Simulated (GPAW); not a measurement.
# GaSb (F-43m) in GPAW: settings compared, part 2 of 2

GPAW 26.7.0. Earlier steps stand in the parts before.

### Step 5. Band structure, WC, spin-orbit coupling, no magnetisation

The input, run.py:

```python
import numpy as np
import spglib
from ase import Atoms
from ase.dft.bandgap import bandgap
from ase.io import read, write
from ase.units import GPa
from gpaw import GPAW, PW, setup_paths
from gpaw.spinorbit import soc_eigenstates

setup_paths.insert(0, '.')

atoms = read('GaSb.cif')
cell, positions, numbers = spglib.find_primitive(
    (atoms.cell[:], atoms.get_scaled_positions(), atoms.numbers), symprec=1e-4)
atoms = Atoms(numbers, cell=cell, scaled_positions=positions, pbc=True)

calc = GPAW(mode=PW(600),
            xc='WC',
            kpts={'size': (6, 6, 6), 'gamma': True},
            occupations={'name': 'fermi-dirac', 'width': 0.05},
            nbands=18,
            convergence={'density': 1e-05, 'energy': 1e-05},
            maxiter=150,
            txt='gpaw.txt')
atoms.calc = calc
energy = atoms.get_potential_energy()
forces = atoms.get_forces()
stress = atoms.get_stress()
calc.write('gs.gpw')
write('result.traj', atoms)
print(f'Energy: {energy:.6f} eV')
print('Forces (eV/A):')
print(forces.round(4))
print('Stress (GPa):', (stress / GPa).round(3))
print('Fermi level:', round(calc.get_fermi_level(), 4), 'eV')
print(f'Gap: {bandgap(calc)[0]:.4f} eV, direct: {bandgap(calc, direct=True)[0]:.4f} eV')

path = atoms.cell.bandpath('GXWKGLUWLK,UX', npoints=60, eps=1e-4)
bs_calc = calc.fixed_density(kpts=path, symmetry='off', nbands=30,
                             convergence={'bands': 'CBM+6.0', 'eigenstates': 1e-6}, txt='bands.txt')
bs = bs_calc.band_structure()
bs.write('bs.json')
print(f'Gap on the path: {bandgap(bs_calc)[0]:.4f} eV')

soc = soc_eigenstates(bs_calc, theta=54.7, phi=45)
np.savetxt('soc_bands.dat', soc.eigenvalues(), fmt='%.4f')
mesh = soc_eigenstates('gs.gpw', theta=54.7, phi=45)
np.savetxt('soc_mesh.dat', mesh.eigenvalues(), fmt='%.4f')
print('Fermi level with spin-orbit coupling:', round(mesh.fermi_level, 4), 'eV')
```

The input, GaSb.cif:

```cif
data_GaSb
_cell_length_a 6.11800000
_cell_length_b 6.11800000
_cell_length_c 6.11800000
_cell_angle_alpha 90.00000000
_cell_angle_beta 90.00000000
_cell_angle_gamma 90.00000000
_space_group_name_H-M_alt 'F-43m'
_space_group_name_Hall 'F -4 2 3'
_space_group_IT_number 216
loop_
_space_group_symop_operation_xyz
'x,y,z'
'y,-x,-z'
'-x,-y,z'
'-y,x,-z'
'x,-y,-z'
'y,x,z'
'-x,y,-z'
'-y,-x,z'
'z,x,y'
'-z,y,-x'
'z,-x,-y'
'-z,-y,x'
'-z,x,-y'
'z,y,x'
'-z,-x,y'
'z,-y,-x'
'y,z,x'
'-x,-z,y'
'-y,z,-x'
'x,-z,-y'
'-y,-z,x'
'x,z,y'
'y,-z,-x'
'-x,z,-y'
'x,y+1/2,z+1/2'
'y,-x+1/2,-z+1/2'
'-x,-y+1/2,z+1/2'
'-y,x+1/2,-z+1/2'
'x,-y+1/2,-z+1/2'
'y,x+1/2,z+1/2'
'-x,y+1/2,-z+1/2'
'-y,-x+1/2,z+1/2'
'z,x+1/2,y+1/2'
'-z,y+1/2,-x+1/2'
'z,-x+1/2,-y+1/2'
'-z,-y+1/2,x+1/2'
'-z,x+1/2,-y+1/2'
'z,y+1/2,x+1/2'
'-z,-x+1/2,y+1/2'
'z,-y+1/2,-x+1/2'
'y,z+1/2,x+1/2'
'-x,-z+1/2,y+1/2'
'-y,z+1/2,-x+1/2'
'x,-z+1/2,-y+1/2'
'-y,-z+1/2,x+1/2'
'x,z+1/2,y+1/2'
'y,-z+1/2,-x+1/2'
'-x,z+1/2,-y+1/2'
'x+1/2,y,z+1/2'
'y+1/2,-x,-z+1/2'
'-x+1/2,-y,z+1/2'
'-y+1/2,x,-z+1/2'
'x+1/2,-y,-z+1/2'
'y+1/2,x,z+1/2'
'-x+1/2,y,-z+1/2'
'-y+1/2,-x,z+1/2'
'z+1/2,x,y+1/2'
'-z+1/2,y,-x+1/2'
'z+1/2,-x,-y+1/2'
'-z+1/2,-y,x+1/2'
'-z+1/2,x,-y+1/2'
'z+1/2,y,x+1/2'
'-z+1/2,-x,y+1/2'
'z+1/2,-y,-x+1/2'
'y+1/2,z,x+1/2'
'-x+1/2,-z,y+1/2'
'-y+1/2,z,-x+1/2'
'x+1/2,-z,-y+1/2'
'-y+1/2,-z,x+1/2'
'x+1/2,z,y+1/2'
'y+1/2,-z,-x+1/2'
'-x+1/2,z,-y+1/2'
'x+1/2,y+1/2,z'
'y+1/2,-x+1/2,-z'
'-x+1/2,-y+1/2,z'
'-y+1/2,x+1/2,-z'
'x+1/2,-y+1/2,-z'
'y+1/2,x+1/2,z'
'-x+1/2,y+1/2,-z'
'-y+1/2,-x+1/2,z'
'z+1/2,x+1/2,y'
'-z+1/2,y+1/2,-x'
'z+1/2,-x+1/2,-y'
'-z+1/2,-y+1/2,x'
'-z+1/2,x+1/2,-y'
'z+1/2,y+1/2,x'
'-z+1/2,-x+1/2,y'
'z+1/2,-y+1/2,-x'
'y+1/2,z+1/2,x'
'-x+1/2,-z+1/2,y'
'-y+1/2,z+1/2,-x'
'x+1/2,-z+1/2,-y'
'-y+1/2,-z+1/2,x'
'x+1/2,z+1/2,y'
'y+1/2,-z+1/2,-x'
'-x+1/2,z+1/2,-y'
loop_
_atom_site_label
_atom_site_type_symbol
_atom_site_symmetry_multiplicity
_atom_site_Wyckoff_symbol
_atom_site_fract_x
_atom_site_fract_y
_atom_site_fract_z
_atom_site_occupancy
Sb1 Sb 4 c 0.2500000000 0.2500000000 0.2500000000 1
Ga1 Ga 4 a 0.0000000000 0.0000000000 0.0000000000 1
```

Potentials or basis: PAW data sets generated in the run's folder for this functional, pw.

The run is started by

```console
gpaw-setup -f WC Ga Sb
OMP_NUM_THREADS=1 python run.py
```

Run time: 35 s. Hardware: 1 thread of Arm Neoverse V2, shared host; peak memory 0.28 GiB.

The run converged. Its results:

```yaml
Free_energy: -8.3510 eV
Pressure: -0.1 GPa
Band_gap_along_the_path: none (metal or under the smearing width)
```

Levels at the corners of the path, in eV from the Fermi level:
```
point  band 14  band 15  band 16  band 17  band 18  band 19  band 20  band 21  band 22  band 23
    Γ    -0.78    -0.24    -0.24     0.03     0.03     0.03     0.03     2.41     2.41     2.64
    X    -7.03    -2.95    -2.95    -2.67    -2.67     0.62     0.62     0.93     0.93     8.28
    W    -6.82    -3.83    -3.46    -3.35    -3.33     3.19     3.64     4.02     4.08     4.11
    K    -6.79    -4.00    -3.77    -2.43    -2.40     1.10     1.13     3.53     3.68     6.22
    Γ    -0.78    -0.24    -0.24     0.03     0.03     0.03     0.03     2.41     2.41     2.64
    L    -6.60    -1.62    -1.62    -1.16    -1.16     0.13     0.13     3.45     3.45     3.58
    U    -6.79    -4.00    -3.77    -2.43    -2.40     1.10     1.13     3.53     3.68     6.22
    W    -6.82    -3.83    -3.46    -3.35    -3.33     3.19     3.64     4.02     4.08     4.11
    L    -6.60    -1.62    -1.62    -1.16    -1.16     0.13     0.13     3.45     3.45     3.58
    K    -6.79    -4.00    -3.77    -2.43    -2.40     1.10     1.13     3.53     3.68     6.22
    U    -6.79    -4.00    -3.77    -2.43    -2.40     1.10     1.13     3.53     3.68     6.22
    X    -7.03    -2.95    -2.95    -2.67    -2.67     0.62     0.62     0.93     0.93     8.28
```

Caveat: spin-orbit coupling was added after a scalar SCF, so levels and gaps hold it while energy, forces, pressure and moments don't; this program's spin-orbit splittings come out too wide for heavy elements; this crystal is a semiconductor, whose small gap the functional closes, so the metal is an error of the method.

### Step 6. Equation of state, RPBE+D3(BJ)

The input, run.py:

```python
from ase.calculators.mixing import SumCalculator
from ase.eos import EquationOfState
from ase.io import Trajectory, read
from ase.units import GPa
from dftd3.ase import DFTD3
from gpaw import GPAW, PW

atoms = read('GaSb.cif')

traj = Trajectory('eos.traj', 'w')
volumes, energies = [], []
for x in [0.94, 0.96, 0.98, 1.0, 1.02, 1.04, 1.06]:
    a = atoms.copy()
    a.set_cell(atoms.cell * x**(1 / 3), scale_atoms=True)
    calc = GPAW(mode=PW(600),
                xc='RPBE',
                kpts={'size': (6, 6, 6), 'gamma': True},
                occupations={'name': 'fermi-dirac', 'width': 0.05},
                nbands=18,
                convergence={'density': 1e-05, 'energy': 1e-05},
                maxiter=150,
                txt=f'eos-{x:.2f}.txt')
    a.calc = SumCalculator([calc, DFTD3(method='rpbe', damping='d3bj')])
    energies.append(a.get_potential_energy())
    volumes.append(a.get_volume())
    p = -a.get_stress()[:3].mean() / GPa
    calc.write(f'eos-{x:.2f}.gpw')
    traj.write(a)
    print(f'{x:.2f} {volumes[-1]:10.4f} A^3 {energies[-1]:14.6f} eV {p:9.3f} GPa', flush=True)

v0, e0, B = EquationOfState(volumes, energies, eos='birchmurnaghan').fit()
print(f'V0 = {v0:.4f} A^3, E0 = {e0:.6f} eV, B0 = {B / GPa:.2f} GPa')
```

The input, GaSb.cif:

```cif
data_GaSb
_cell_length_a 4.32607929
_cell_length_b 4.32607929
_cell_length_c 4.32607929
_cell_angle_alpha 60.00000000
_cell_angle_beta 60.00000000
_cell_angle_gamma 60.00000000
_space_group_name_H-M_alt 'P1'
_space_group_name_Hall 'P 1'
_space_group_IT_number 1
loop_
_space_group_symop_operation_xyz
'x,y,z'
loop_
_atom_site_label
_atom_site_type_symbol
_atom_site_symmetry_multiplicity
_atom_site_Wyckoff_symbol
_atom_site_fract_x
_atom_site_fract_y
_atom_site_fract_z
_atom_site_occupancy
Sb1 Sb 1 a 0.7500000000 0.7500000000 0.7500000000 1
Ga1 Ga 1 a 0.0000000000 0.0000000000 0.0000000000 1
```

Potentials or basis: the program's PAW data sets (release 1.2.1) made for this functional, pw.

The run is started by

```console
OMP_NUM_THREADS=1 python run.py
```

The log of the run:

```text
__  _  _
 | _ |_)|_||  |
 |__||  | ||/\| - 26.7.0

Input parameters:
  mode=PW(ecut=600.0),
  convergence={'density': 1e-05, 'energy': 1e-05},
  kpts=MonkhorstPack(size=(6, 6, 6), gamma=True),
  maxiter=150,
  nbands=18,
  occupations=Occupations(name='fermi-dirac', width=0.05),
  xc=XC(name='RPBE')

Diagonalizing LCAO Hamiltonian
Converting LCAO to pw mode

                          Sb

       Ga

Atoms  # Å, Bohr magnetons
|   | symbol |        x |        y |        z |    initial magnetic moments |
|---|--------|----------|----------|----------|-----------------------------|
| 0 |     Sb | 6.401417 | 3.695860 | 2.613368 | ( 0.0000,  0.0000,  0.0000) |
| 1 |     Ga | 0.000000 | 0.000000 | 0.000000 | ( 0.0000,  0.0000,  0.0000) |

Unit cell  # Å
| periodic |        x |        y |        z |  lengths |    angles |
|----------|----------|----------|----------|----------|-----------|
|      yes | 4.267612 | 0.000000 | 0.000000 | 4.267612 | 60.000000 |
|      yes | 2.133806 | 3.695860 | 0.000000 | 4.267612 | 60.000000 |
|      yes | 2.133806 | 1.231953 | 3.484490 | 4.267612 | 60.000000 |

Number of symmetries: 24
Symmetry operations  # r_c * U_cc + t_c -> r_c
|    | kind |            matrix            |
|----|------|------------------------------|
|  0 |  E   |  1, 0, 0,  0, 1, 0,  0, 0, 1 |
|  1 |  σ   |  1, 0, 0,  0, 0, 1,  0, 1, 0 |
|  2 |  σ   |  1, 0,-1,  0, 1,-1,  0, 0,-1 |
|  3 |  C3  |  1, 0,-1,  0, 0,-1,  0, 1,-1 |
|  4 |  C3  |  1,-1, 0,  0,-1, 1,  0,-1, 0 |
|  5 |  σ   |  1,-1, 0,  0,-1, 0,  0,-1, 1 |
|  6 |  σ   |  0, 1, 0,  1, 0, 0,  0, 0, 1 |
|  7 |  C3  |  0, 1, 0,  0, 0, 1,  1, 0, 0 |
|  8 |  C2  |  0, 1,-1,  1, 0,-1,  0, 0,-1 |
|  9 |  S4  |  0, 1,-1,  0, 0,-1,  1, 0,-1 |
| 10 |  C3  |  0, 0, 1,  1, 0, 0,  0, 1, 0 |
| 11 |  σ   |  0, 0, 1,  0, 1, 0,  1, 0, 0 |
| 12 |  S4  |  0, 0,-1,  1, 0,-1,  0, 1,-1 |
| 13 |  C3  |  0, 0,-1,  0, 1,-1,  1, 0,-1 |
| 14 |  S4  |  0,-1, 1,  1,-1, 0,  0,-1, 0 |
| 15 |  C2  |  0,-1, 1,  0,-1, 0,  1,-1, 0 |
| 16 |  C3  |  0,-1, 0,  1,-1, 0,  0,-1, 1 |
| 17 |  S4  |  0,-1, 0,  0,-1, 1,  1,-1, 0 |
| 18 |  S4  | -1, 1, 0, -1, 0, 1, -1, 0, 0 |
| 19 |  C3  | -1, 1, 0, -1, 0, 0, -1, 0, 1 |
| 20 |  C3  | -1, 0, 1, -1, 1, 0, -1, 0, 0 |
| 21 |  S4  | -1, 0, 1, -1, 0, 0, -1, 1, 0 |
| 22 |  σ   | -1, 0, 0, -1, 1, 0, -1, 0, 1 |
| 23 |  C2  | -1, 0, 0, -1, 0, 1, -1, 1, 0 |

BZ-sampling:
  Number of BZ points: 216
  Number of IBZ points: 16

  Monkhorst-Pack size: [6, 6, 6]
  Monkhorst-Pack shift: [0.08333333333333333, 0.08333333333333333, 0.08333333333333333]

K-points  # in reciprocal-cell coordinates
|     |                                coordinates |     weight |
|-----|--------------------------------------------|------------|
|   0 | (  0.00000000,   0.00000000,   0.00000000) | 0.00462963 |
|   1 | (  0.16666667,   0.16666667,   0.00000000) | 0.02777778 |
|   2 | (  0.16666667,   0.16666667,   0.16666667) | 0.03703704 |
|   3 | (  0.33333333,   0.16666667,   0.16666667) | 0.05555556 |
|   4 | (  0.33333333,   0.33333333,  -0.33333333) | 0.05555556 |
|   5 | (  0.33333333,   0.33333333,   0.00000000) | 0.02777778 |
|   6 | (  0.33333333,   0.33333333,   0.16666667) | 0.11111111 |
|   7 | (  0.33333333,   0.33333333,   0.33333333) | 0.03703704 |
|   8 | (  0.50000000,   0.33333333,  -0.33333333) | 0.11111111 |
|   9 | (  0.50000000,   0.33333333,  -0.16666667) | 0.05555556 |
| ... |                                            |            |
|  15 | (  0.50000000,   0.50000000,   0.50000000) | 0.01851852 |

Plane wave coefficients: 1853
Cutoff: 600.0 eV

Spin-components: 1 (collinear spins)
Bands:           18
Projectors:      11
Spin-degeneracy: 2
Datatype:        complex128

Parallelization:
  kpt:    1
  domain: 1
  band:   1

Density:
  Valence electrons: 18.0
  Components: 1
  Grid points: [25 25 25]
  Charge: 0.0  # |e|

Potential:
  Grid points: [25 25 25]

species:
  Sb:
    name:    Antimony
    Z:       51.0
    valence: 15
    core:    36
    charge:  0.0  # [|e|]
    compensation charges:
      type: gauss
      rc: 0.36  # [Å]
      lmax: 2
    cutoffs:
      filter: 2.23  # [Å]
      core: 2.23  # [Å]
    projectors
    | kind |    occ | energy [eV] | rcut [Å] |
    |------|--------|-------------|----------|
    |   5s |  2.000 |     -12.749 |    1.154 |
    |   5p |  3.000 |      -4.786 |    1.233 |
    |   4d | 10.000 |     -33.516 |    1.196 |
    |    s |        |      14.463 |    1.154 |
    |    p |        |      22.425 |    1.233 |
    |    d |        |      -6.304 |    1.196 |

    Using partial waves for Sb as LCAO basis

  Ga:
    name:    Gallium
    Z:       31.0
    valence: 3
    core:    28
    charge:  0.0  # [|e|]
    compensation charges:
      type: gauss
      rc: 0.37  # [Å]
      lmax: 2
    cutoffs:
      filter: 2.06  # [Å]
      core: 4.17  # [Å]
    projectors
    | kind |    occ | energy [eV] | rcut [Å] |
    |------|--------|-------------|----------|
    |   4s |  2.000 |      -8.878 |    1.164 |
    |   4p |  1.000 |      -2.543 |    1.164 |
    |    s |        |      18.334 |    1.164 |
    |    p |        |      24.668 |    1.164 |
    |    d |        |       0.000 |    1.164 |

    Using partial waves for Ga as LCAO basis

Reference energy: -229181.228592  # eV

eigensolver:
  PPCG
  Converge bands: occupied
  niter=2

density mixing:
  MSR1-Mixer
  Pratt-step length: 0.05
  Maximum mixing coefficient: 0.75
  Old densities: 10
  SVD Regularization: 0.005
  Good broyden scale: 1.0
  Trust region scale: 1.0
  Backstep threshold: 4.0
  History deletion threshold: 6.0
  Fourier metric: weight=20.0, sigma=0.015

occupation numbers:
  Fermi-Dirac:
    width: 0.0500  # eV

poisson solver:
  ecut: 4800.0  # eV

xc functional:
  name: RPBE with 2 nearest neighbor stencil

convergence criteria:
- Maximum integral of absolute [dens]ity change: 1e-05 electrons / valence electron
- Maximum [total energy] change in last 3 cyles: 1e-05 eV / valence electron
- Maximum integral of absolute [eigenst]ate change: 4e-08 eV^2 / valence electron
maximum number of iterations: 150

SCF iterations
|iter     | |      energy | eigst |  dens |
|---------|-|-------------|-------|-------|
|iter:   1| |   -6.829537 | +0.21 |       |
|iter:   2| |   -6.835548 | -2.02 | -1.28 |
|iter:   3| |   -6.842684 | -2.39 | -1.30 |
|iter:   4| |   -6.848810 | -3.06 | -1.83 |
|iter:   5| |   -6.849432 | -4.05 | -2.55 |
|iter:   6| |   -6.849621 | -4.72 | -2.92 |
|iter:   7| |   -6.849622 | -6.49 | -3.98 |
|iter:   8| |   -6.849622c| -7.19 | -4.44 |
|iter:   9| |   -6.849622c| -8.03c| -5.36c|

Converged in 9 steps
Energy contributions relative to reference atoms: (reference = -229181.228592)

Energy contributions:
  Kinetic:          17.306755
  Coulomb:         -14.771889
  Zero:              0.169305
  External:          0.000000
  Xc:               -9.553750
  Entropy:          -0.000088
  Spinorbit:         0.000000
  ----------------------------
  Free energy:      -6.849666
  Extrapolated:     -6.849622

dipole moment: (-15.152338, -8.748206, -6.185916)  # |e|*Ang

Fermi level: 5.687
Eigenvalues  # (at kpt = [0.000, 0.000, 0.000])
| band index |      eig [eV] | occ [0-2] |
|------------|---------------|-----------|
|          0 |       -23.419 |     2.000 |
|          1 |       -23.419 |     2.000 |
|          2 |       -23.419 |     2.000 |
|          3 |       -23.400 |     2.000 |
|          4 |       -23.400 |     2.000 |
|          5 |        -6.277 |     2.000 |
[... 10 lines left out ...]
|         16 |        15.083 |     0.000 |
|         17 |        15.083 |     0.000 |

Gap: 0.488 eV
Transition (v -> c):
  (s=0, k=0, n=8, [0.00, 0.00, 0.00]) -> (s=0, k=0, n=9, [0.00, 0.00, 0.00])
No difference between direct/indirect transitions

Stress tensor  # eV/Ang^3
|         x |         y |         z |
|-----------|-----------|-----------|
| -0.041284 |  0.000000 |  0.000000 |
|  0.000000 | -0.041284 |  0.000000 |
|  0.000000 |  0.000000 | -0.041284 |

# Writing to eos-0.96.gpw (mode='')
```

It took 56 s on 1 thread of Arm Neoverse V2, shared host; peak memory 0.26 GiB.

What came out:

| Property | Result |
| --- | --- |
| Equilibrium volume | 25.80 Å³/atom (rough: see the caveat) |
| Bulk modulus | 70 GPa (rough) |

Energy against volume, from the lowest point:
```csv
volume (Å³/atom),energy (meV/atom)
26.907,0.00
27.480,11.39
28.052,26.49
28.625,44.81
29.197,65.86
29.770,89.24
30.342,114.80
```

Caveat: the minimum lies near or beyond the end of the volumes run.

### Step 7. Against experiment

Step 5. A measured gap of GaSb is 0.811 eV (direct; 4.2 K; a printed reference work, data compilation); the calculated 0.00 eV misses it by -0.81 eV. The value is that of WC, without temperature or zero-point motion. Semilocal functionals fall short of measured gaps as a rule.
